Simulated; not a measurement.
# MnIr (R-3m): a series of runs, part 2 of 2

**4. Single point, PBEsol, collinear spin, antiferromagnetic start**

input.yaml reads:

```yaml
crystal:
  lattice:
    - [1.3245967099, 0.764756267, 4.2398614195]
    - [-1.3245967099, 0.764756267, 4.2398614195]
    - [0.0, -1.5295125341, 4.2398614195]
  atoms:
    - { symbol: Ir, position: [0.0, 0.0, 0.0], spin: 0.6 }
    - { symbol: Mn, position: [0.5, 0.5, 0.5], spin: -4.0 }
hamiltonian:
  xc: pbesol
  pseudopotentials: { kind: paw }
magnetization:
  spin_polarized: true
kpoints:
  mp_grid: { grid: [12, 12, 12] }
scf:
  occupations: { method: fermi_dirac, width: 0.05 }
output:
  forces: true
  stress: true
  eigenvalues: true
```

Potentials or basis: built-in PAW.

Run with:

```sh
dft run input.yaml --threads 2 --pin off --max-ram 5632MiB --backend cpu --events-out ev --progress --plain --runs-dir out
```

The log of the run:

```text
Warning: RAYON_NUM_THREADS=2 ignored (pool sized by the plan → 2); use --threads N
basis.fft_grid_basis auto: the FFT boxes are laid along the combinations [[1, 0, -1], [0, 1, -1], [0, 0, 1]] of the cell's own vectors, 2.649, 2.649 and 4.507 Å long. The dense box has 18×18×32 points. Along the cell's own vectors, as sized, it would have 32×32×32, 3.16 times as many. Of the 12 symmetry operations that the crystal satisfies within crystal.symmetry.tolerance (time reversal apart; of a slab, those that keep its plane) the dense box along the cell's own vectors carries 12, and the one as laid loses 8 of those. basis.fft_grid_basis: typed keeps the cell's own vectors: state it where this run's energies or levels are differenced outside the engine with another run's, or held beside a run that keeps those vectors.
Engine: dft, x86_64-unknown-linux-gnu
Pseudopotentials: kind: paw
Pseudopotential: Ir, paw, valence charge 17, recommended cutoff 420 eV (normal), Ir.paw
Pseudopotential: Mn, paw, valence charge 15, recommended cutoff 420 eV (normal), Mn.paw
Functional definition: PBEsol
  exchange = pbesol_x
  correlation = pbesol_c
Crystal: 2 atoms, lattice volume = 25.770 Å³
Basis set: ecut = 420 eV, 525 PW (Γ), FFT grids on a1−a3, a2−a3, a3, exchange–correlation on 36×36×64 points (8 copies of the dense FFT grid, shifted against one another)
Bands: 23, of which v1, the nominal top of the filled ones, is band 16 counted from 1 (15 counted from 0)
Symmetry: 12 space group operations
Space group: R-3m (ITA 166), of the structure as read, at distance tolerance 3.0e-5 Å
Magnetic group: BNS 166.97 (UNI 1327), of the structure as read, at distance tolerance 3.0e-5 Å
k-points: 189 of 1728
Non-local potential: Ir, projectors of the file, l = 0: 3, l = 1: 2, l = 2: 2, l = 3: 1
Non-local potential: Mn, projectors of the file, l = 0: 3, l = 1: 2, l = 2: 3, l = 3: 1
PAW form: soft (Blöchl's): semilocal exchange-correlation on the pseudo side does not see the compensation charge
PAW frozen core: Ir, regenerated for the run's functional, and the local potential with it (the file was generated under x = pbe(κ = 0.804, μ = 0.2195149727645171), c = pbe(β = 0.06672455060314922))
PAW frozen core: Mn, regenerated for the run's functional, and the local potential with it (the file was generated under x = pbe(κ = 0.804, μ = 0.2195149727645171), c = pbe(β = 0.06672455060314922))
PAW one-centre angular grid: Ir, 590 points (default); XC on 64 Gauss nodes
PAW one-centre angular grid: Mn, 590 points (default); XC on 64 Gauss nodes
Initial density: superposition of atomic densities (chi_scale 0.1, normalization cell)
Starting moments: Σ|m| = 4.6 μB on 2 of 2 sites
Initial wavefunctions: pseudopotential atomic-orbital guess
Functional: x = pbesol(κ = 0.804, μ = 0.12345679012345678), c = pbesol(β = 0.046)
SCF iter   1: F=—  HF=-15669.753794 eV  |F-HF|=—  |Δ(HF+E_count)|=         —  Δρ=2.26e-1 (↑1.43e-1 ↓2.26e-1)  dr2=2.61e0  dr2_m=7.69e0  M=-1.165 μB ∫|m|=1.462 μB  β_m=0.30  ethr=3.10e-3  ⟨swp⟩=4.5  Hψ=32779  notcnv=0
Mixer restart at iter 1: flushing history
preconditioner: auto → none  [metal: Δε(μ)=0.005 eV  Ē_g=9.781 eV  σ=0.050 eV  W_gap=0.02  n_scr=8 (ndim 8)  ℏωp=29.3 eV  f_vac=0.000  D(μ)=2.20/eV (n_scr^D=28)  sad-step TF]
SCF iter   2: F=—  HF=-15667.827284 eV  |F-HF|=—  |Δ(HF+E_count)|=    1.93e0  Δρ=1.13e-1 (↑1.03e-1 ↓1.13e-1)  dr2=7.57e-1  dr2_m=2.63e0  M=-1.407 μB ∫|m|=1.718 μB  β_m=0.48  ethr=3.10e-3  ⟨swp⟩=2.3  Hψ=15557  notcnv=0  defer=418
SCF iter   3: F=—  HF=-15668.357527 eV  |F-HF|=—  |Δ(HF+E_count)|=   5.30e-1  Δρ=1.17e-1 (↑2.45e-2 ↓1.17e-1)  dr2=3.79e0  dr2_m=1.06e0  M=-1.122 μB ∫|m|=1.256 μB  β_m=0.37  ethr=2.36e-3  ⟨swp⟩=3.3  Hψ=18085  notcnv=0  defer=418
SCF iter   4: F=—  HF=-15667.791530 eV  |F-HF|=—  |Δ(HF+E_count)|=   5.66e-1  Δρ=1.95e-2 (↑1.95e-2 ↓1.46e-2)  dr2=4.88e-3  dr2_m=6.68e-2  M=-1.347 μB ∫|m|=1.559 μB  β_m=0.48  ethr=2.36e-3  ⟨swp⟩=3.0  Hψ=17213  notcnv=0  defer=349
SCF iter   5: F=—  HF=-15667.892608 eV  |F-HF|=—  |Δ(HF+E_count)|=   1.01e-1  Δρ=3.87e-3 (↑3.32e-3 ↓3.87e-3)  dr2=1.41e-2  dr2_m=2.07e-4  M=-1.246 μB ∫|m|=1.420 μB  β_m=0.74  ethr=1.53e-5  ⟨swp⟩=2.3  Hψ=19342  notcnv=0  defer=378
SCF iter   6: F=—  HF=-15667.894179 eV  |F-HF|=—  |Δ(HF+E_count)|=   1.57e-3  Δρ=1.55e-3 (↑1.16e-3 ↓1.55e-3)  dr2=1.23e-3  dr2_m=5.58e-5  M=-1.208 μB ∫|m|=1.372 μB  β_m=0.82  ethr=1.53e-5  ⟨swp⟩=2.1  Hψ=13497  notcnv=0  defer=378
[... 29 lines left out ...]
SCF iter  18: F=—  HF=-15667.893860 eV  |F-HF|=—  |Δ(HF+E_count)|=   2.06e-4  Δρ=1.02e-3 (↑5.02e-4 ↓1.02e-3)  dr2=1.04e-4  dr2_m=1.26e-4  M=-1.166 μB ∫|m|=1.325 μB  β_m=0.94  ethr=8.92e-7  ⟨swp⟩=2.2  Hψ=12411  notcnv=0  defer=363
SCF iter  19: F=—  HF=-15667.893944 eV  |F-HF|=—  |Δ(HF+E_count)|=   8.47e-5  Δρ=2.58e-4 (↑2.58e-4 ↓1.94e-4)  dr2=4.29e-5  dr2_m=5.86e-6  M=-1.186 μB ∫|m|=1.348 μB  β_m=0.76  ethr=3.26e-7  ⟨swp⟩=2.2  Hψ=12777  notcnv=0  defer=362
SCF iter  20: F=—  HF=-15667.893946 eV  |F-HF|=—  |Δ(HF+E_count)|=   1.09e-6  Δρ=3.26e-5 (↑3.26e-5 ↓2.53e-5)  dr2=4.97e-7  dr2_m=1.15e-7  M=-1.192 μB ∫|m|=1.354 μB  β_m=0.78  ethr=1.34e-7  ⟨swp⟩=2.0  Hψ=11523  notcnv=0  defer=362
iter 21 did not close the SCF: its close was put off for a magnetic moment that had not settled (scf_convergence_deferred on its scf_iter line)
SCF iter  21: F=-15667.893946 eV  HF=-15667.893946 eV  |F-HF|=6.09e-8  |Δ(HF+E_count)|=   4.81e-8  Δρ=1.84e-5 (↑1.84e-5 ↓9.22e-6)  dr2=7.97e-8  dr2_m=1.75e-8  M=-1.193 μB ∫|m|=1.355 μB  β_m=0.73  ethr=3.13e-10  ⟨swp⟩=1.6  Hψ=23571  notcnv=0
iter 22 did not close the SCF: its close was put off for a magnetic moment that had not settled (scf_convergence_deferred on its scf_iter line)
SCF iter  22: F=-15667.893946 eV  HF=-15667.893946 eV  |F-HF|=2.34e-8  |Δ(HF+E_count)|=   1.04e-8  Δρ=9.90e-6 (↑5.27e-6 ↓9.90e-6)  dr2=2.86e-8  dr2_m=9.12e-9  M=-1.193 μB ∫|m|=1.355 μB  β_m=0.84  ethr=2.49e-10  ⟨swp⟩=1.2  Hψ=23005  notcnv=0
SCF iter  23: F=-15667.893946 eV  HF=-15667.893946 eV  |F-HF|=3.00e-10  |Δ(HF+E_count)|=   4.82e-9  Δρ=2.29e-6 (↑1.05e-6 ↓2.29e-6)  dr2=7.53e-10  dr2_m=5.68e-10  M=-1.193 μB ∫|m|=1.355 μB  ethr=8.94e-11  ⟨swp⟩=1.0  Hψ=18941  notcnv=0
SCF 2 converged in 23 iterations: F = -15667.893946 eV  dr2 = 7.53e-10
the search or the solves at the SCF's close seem to have found levels that the self-consistency loop had missed (the run counts 1). By its estimate they hold under 1e-12 electrons; where the run keeps them, the occupations were computed again with them
SCF converged after 12 iterations
Magnetization: -1.1928 μB (15.4036 up, 16.5964 down)
Absolute magnetization: 1.3556 μB (∫|ρ↑−ρ↓|, with the PAW one-centre terms)
Spin contamination: 0.0691 ħ² per cell (⟨S²⟩ above its minimum at these occupations)
Per-site moments (μB) at R_I (Å): [(0.058164883427152377, 1.0783159340876358), (-1.233839110064524, 1.0783159340876358)]
Free energy (F): -15667.893946 eV
Harris-Foulkes:  -15667.893946 eV  (|F-HF|=1.48e-9)
Internal energy: -15667.873283 eV  (E = F + TS)
E sigma→0 (E₀):  -15667.883614 eV
Entropy (-TS):   -0.020663 eV (-10.331 meV/atom)
Fermi energy:    22.352858 eV
--- Per-component energies (eV) ---
  E_band       = -265.149389
  E_kinetic    = 929.073638
  E_local      = -2720.037316  (includes V_loc(G=0)·N_el)
  E_nonlocal   = 315.820905
  E_hartree    = 1092.493136
  E_xc         = -380.722401
  E_vxc        = -446.598631  (∫ρ·V_xc dr)
  E_paw        = -10356.599007  (= ΣΔE_a)
  E_vpaw       = -528.393336  (= ΣTr[D̂ρ^β])
  E_aug_tail   = 0.000035  (compensation charges beyond the density's cutoff)
  E_ewald      = -4548.337208
  E_core_change = 0.434935  (= ΣΔE_core)
  E_smearing   = -0.020663  (= −TS)
  E_closure    = 0.000000  (closes the sum)
  Σ components = -15667.893946   (vs F -15667.893946, Δ=0.00e0)
--- Forces (eV/Å), atoms counted from 1 ---
  atom   1  Ir    -0.00000000     0.00000000    -0.00000000
  atom   2  Mn     0.00000000     0.00000000     0.00000000
  max |Σ_I F_I| component: 1.01e-28 eV/Å
--- Stress (GPa, compression-positive) ---
       -7.539704       0.000000       0.000000
        0.000000      -7.539704       0.000000
        0.000000       0.000000      -8.298463
  P = ⅓ Tr σ = -7.7926 GPa (-77.926 kbar)
--- Band table (eV; the first three rows and the last of 378) ---
  k-point 0 ↑: bands = ["-70.3535", "-55.9483", "-27.2237", "-26.8458", "-26.8458", "-24.8503", "-24.6310", "-24.6310", "12.3131", "15.8410", "18.7886", "18.7886", "20.7293", "20.7293", "21.0081", "22.3687", "22.9289", "22.9289", "24.1786", "24.1786", "30.7708", "36.9301", "39.5827"]
  k-point 1 ↑: bands = ["-70.3494", "-55.9452", "-27.2131", "-26.8995", "-26.8585", "-24.8514", "-24.6526", "-24.6362", "12.6118", "16.0390", "18.5928", "19.0262", "20.2411", "20.7579", "21.0864", "21.9449", "22.8594", "22.9819", "24.0981", "25.0821", "30.7621", "37.4708", "39.7191"]
  k-point 2 ↑: bands = ["-70.3381", "-55.9366", "-27.1842", "-27.0447", "-26.8930", "-24.8544", "-24.7113", "-24.6503", "13.4403", "16.5575", "18.1888", "19.2336", "19.7039", "20.8258", "21.1892", "21.5687", "22.5940", "23.1564", "23.8854", "26.6238", "30.8672", "38.0438", "39.7104"]
  k-point 188 ↓: bands = ["-70.3247", "-57.3037", "-27.1219", "-26.8159", "-26.8159", "-26.2684", "-25.9512", "-25.9512", "13.3290", "16.2661", "18.3796", "18.9902", "18.9902", "20.1736", "20.9765", "20.9765", "21.8654", "21.8654", "21.9323", "21.9323", "35.7176", "37.6788", "38.9519"]
```

It took 50 s on 2 threads of Intel Xeon at 2.50GHz (Skylake/Cascade Lake), shared host; peak memory 0.51 GiB.

Results:

| Item | Value |
| --- | --- |
| Free energy | -15667.8939 eV |
| Pressure | -7.8 GPa |
| Band gap on the k mesh | none (metal or under the smearing width) |
| Net moment | -1.19 μB per cell |
| Absolute moment | 1.36 μB per cell |
| Site moments | Ir +0.06; Mn -1.23 μB |

Stress tensor (GPa, compression positive):
```
-7.54  0.00  0.00
 0.00 -7.54  0.00
 0.00  0.00 -8.30
```

Caveat: the moment fell far below its start of 4 μB, so a state of higher moment may lie lower in energy; the PAW data sets come from PBE, with cores solved anew for the run's functional, which leaves a small shift of forces and pressure.

**5. Single point, PBEsol, collinear spin, ferrimagnetic start**

Changes to input.yaml since step 4:

```diff
@@ -7,3 +7,3 @@
     - { symbol: Ir, position: [0.0, 0.0, 0.0], spin: 0.6 }
-    - { symbol: Mn, position: [0.5, 0.5, 0.5], spin: -4.0 }
+    - { symbol: Mn, position: [0.5, 0.5, 0.5], spin: -2.0 }
 hamiltonian:
```

Potentials or basis: built-in PAW.

Run with:

```sh
dft run input.yaml --threads 2 --pin off --max-ram 5632MiB --backend cpu --events-out ev --progress --plain --runs-dir out
```

The log of the run:

```text
Warning: RAYON_NUM_THREADS=2 ignored (pool sized by the plan → 2); use --threads N
basis.fft_grid_basis auto: the FFT boxes are laid along the combinations [[1, 0, -1], [0, 1, -1], [0, 0, 1]] of the cell's own vectors, 2.649, 2.649 and 4.507 Å long. The dense box has 18×18×32 points. Along the cell's own vectors, as sized, it would have 32×32×32, 3.16 times as many. Of the 12 symmetry operations that the crystal satisfies within crystal.symmetry.tolerance (time reversal apart; of a slab, those that keep its plane) the dense box along the cell's own vectors carries 12, and the one as laid loses 8 of those. basis.fft_grid_basis: typed keeps the cell's own vectors: state it where this run's energies or levels are differenced outside the engine with another run's, or held beside a run that keeps those vectors.
[... 3 set-up lines as earlier in the session ...]
[... 96 lines left out ...]
--- Forces (eV/Å), atoms counted from 1 ---
  atom   1  Ir     0.00000000     0.00000000     0.00000000
  atom   2  Mn     0.00000000     0.00000000     0.00000000
  max |Σ_I F_I| component: 8.41e-29 eV/Å
--- Stress (GPa, compression-positive) ---
       -7.539440       0.000000       0.000000
        0.000000      -7.539440       0.000000
        0.000000       0.000000      -8.298179
  P = ⅓ Tr σ = -7.7924 GPa (-77.924 kbar)
--- Band table (eV; the first three rows and the last of 378) ---
  k-point 0 ↑: bands = ["-70.3535", "-55.9483", "-27.2237", "-26.8458", "-26.8458", "-24.8503", "-24.6310", "-24.6310", "12.3131", "15.8410", "18.7886", "18.7886", "20.7293", "20.7293", "21.0081", "22.3687", "22.9289", "22.9289", "24.1786", "24.1786", "30.7708", "36.9301"]
  k-point 1 ↑: bands = ["-70.3494", "-55.9452", "-27.2131", "-26.8995", "-26.8585", "-24.8513", "-24.6526", "-24.6362", "12.6118", "16.0390", "18.5928", "19.0262", "20.2411", "20.7579", "21.0864", "21.9449", "22.8594", "22.9819", "24.0981", "25.0822", "30.7621", "37.4708"]
  k-point 2 ↑: bands = ["-70.3381", "-55.9366", "-27.1842", "-27.0447", "-26.8930", "-24.8543", "-24.7112", "-24.6503", "13.4403", "16.5575", "18.1888", "19.2336", "19.7039", "20.8258", "21.1892", "21.5688", "22.5940", "23.1565", "23.8854", "26.6238", "30.8672", "38.0438"]
  k-point 188 ↓: bands = ["-70.3247", "-57.3038", "-27.1219", "-26.8159", "-26.8159", "-26.2684", "-25.9513", "-25.9513", "13.3290", "16.2660", "18.3797", "18.9902", "18.9902", "20.1736", "20.9765", "20.9765", "21.8654", "21.8654", "21.9324", "21.9324", "35.7176", "37.6788"]
```

Run time: 48 s. Hardware: 2 threads of Intel Xeon at 2.50GHz (Skylake/Cascade Lake), shared host; peak memory 0.5 GiB.

What came out:

| Property | Result |
| --- | --- |
| Free energy | -15667.8939 eV |
| Pressure | -7.8 GPa |
| Band gap on the k mesh | none (metal or under the smearing width) |
| Net moment | -1.19 μB per cell |
| Absolute moment | 1.36 μB per cell |
| Site moments | Ir +0.06; Mn -1.23 μB |

Caveat: the PAW data sets come from PBE, with cores solved anew for the run's functional, which leaves a small shift of forces and pressure. Spin-orbit coupling is left out, which matters for the levels of Ir.

**6. Single point, PBEsol, collinear spin, random start**

Changes to input.yaml since step 5:

```diff
@@ -6,4 +6,4 @@
   atoms:
-    - { symbol: Ir, position: [0.0, 0.0, 0.0], spin: 0.6 }
-    - { symbol: Mn, position: [0.5, 0.5, 0.5], spin: -2.0 }
+    - { symbol: Ir, position: [0.0, 0.0, 0.0], spin: 0.43 }
+    - { symbol: Mn, position: [0.5, 0.5, 0.5], spin: 1.9 }
 hamiltonian:
@@ -21 +21,5 @@
   eigenvalues: true
+  write_density: true
+  write_potential: true
+  elf: true
+  volumetric_format: npy
```

Potentials or basis: built-in PAW.

Run with:

```sh
dft run input.yaml --threads 2 --pin off --max-ram 5632MiB --backend cpu --events-out ev --progress --plain --runs-dir out
```

It took 28 s on 2 threads of Intel Xeon at 2.50GHz (Skylake/Cascade Lake), shared host; peak memory 0.5 GiB.

It converged, with:

```
Free energy            : -15667.8939 eV
Pressure               : -7.8 GPa
Band gap on the k mesh : none (metal or under the smearing width)
Net moment             : 1.19 μB per cell
Absolute moment        : 1.36 μB per cell
Site moments           : Ir -0.06; Mn +1.23 μB
```

Stress tensor (GPa, compression positive):
```
-7.54  0.00  0.00
 0.00 -7.54  0.00
 0.00  0.00 -8.30
```

Levels at points of the mesh, in eV from the Fermi level:
Spin up:
```
              k point  band 13  band 14  band 15  band 16  band 17  band 18  band 19  band 20  band 21  band 22
   (0.00, 0.00, 0.00)    -2.09    -2.09    -2.04    -0.57    -0.57    -0.12     1.07     1.07     8.05    14.57
  (0.00, 0.00, -0.50)    -3.05    -1.88    -1.51    -0.94     0.65     1.69     3.03     4.77     8.35     9.97
 (0.00, -0.50, -0.50)    -2.19    -0.37     0.54     0.83     1.08     1.51     1.79     2.31     7.66    11.27
(-0.50, -0.50, -0.50)    -3.36    -2.18    -1.38    -1.38    -0.49    -0.49    -0.42    -0.42    13.36    15.33
```
Spin down:
```csv
k point,band 12,band 13,band 14,band 15,band 16,band 17,band 18,band 19
"(0.00, 0.00, 0.00)",-3.56,-1.62,-1.62,-1.34,0.02,0.58,0.58,1.83
"(0.00, 0.00, -0.50)",-3.03,-2.24,-1.56,-1.06,0.37,1.67,1.89,3.78
"(0.00, -0.50, -0.50)",-2.49,-1.25,-0.25,1.53,1.82,1.92,2.08,2.12
"(-0.50, -0.50, -0.50)",-3.39,-3.39,-1.39,-0.47,-0.47,-0.32,-0.32,0.93
```

Caveat: the PAW data sets come from PBE, with cores solved anew for the run's functional, which leaves a small shift of forces and pressure. The run has no spin-orbit coupling, so splittings on Ir are missing.

**7. The runs side by side**

```tsv
spin	gap on the mesh (eV)	pressure (GPa)	moment (μB)
off	none	-11.9	-
collinear, ferromagnetic start	none	-7.8	1.19
collinear, antiferromagnetic start	none	-7.8	1.19
collinear, ferrimagnetic start	none	-7.8	1.19
collinear, random start	none	-7.8	1.19
```

Alike in all rows: task single point; level PBEsol; potentials or basis built-in PAW; cell as given; k mesh 12 × 12 × 12; cutoff (eV) 420; smearing fermi-dirac 0.05 eV.

Every run on the cell as given and a fine mesh finds a metal.

Caveats: the PAW data sets come from PBE, with cores solved anew for the run's functional, which leaves a small shift of forces and pressure; the moment fell far below its start of 4 μB, so a state of higher moment may lie lower in energy (some runs).

Absolute energies hang on the potentials; compare differences alone.
